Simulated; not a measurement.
Wires are cut from relaxed bulk TaRu (Pm-3m, 15.98 Å³/atom, gap on the mesh 0.00 eV); atoms and period are relaxed, and energies count from that bulk.

All numbers below come from an electronic-structure code, DFT PBE, scalar-relativistic, plane waves, PAW.

Cutoff 420 eV, Gaussian smearing of 0.05 eV, energies at zero smearing, symmetry of each start kept, no spin polarisation.

```json
{"start": "[001] wire, 8 host atoms a period", "atoms": "8", "k mesh": "1×1×17", "excess energy (eV per host atom)": "1.617", "line energy (eV/Å)": "4.240", "period (Å)": "3.051", "gap on the mesh (eV)": "0"}
{"start": "[001] wire, 12 host atoms a period", "atoms": "12", "k mesh": "1×1×17", "excess energy (eV per host atom)": "1.174", "line energy (eV/Å)": "4.628", "period (Å)": "3.044", "gap on the mesh (eV)": "0"}
```

Spin-orbit coupling is left out, which matters for the bands of heavy elements.

Each run keeps its start's symmetry and one magnetic start, so lower states can exist.

Cost: 2 runs of about 21 core-minutes in all, on Intel Xeon Platinum 8259CL (Skylake/Cascade Lake) (shared hosts).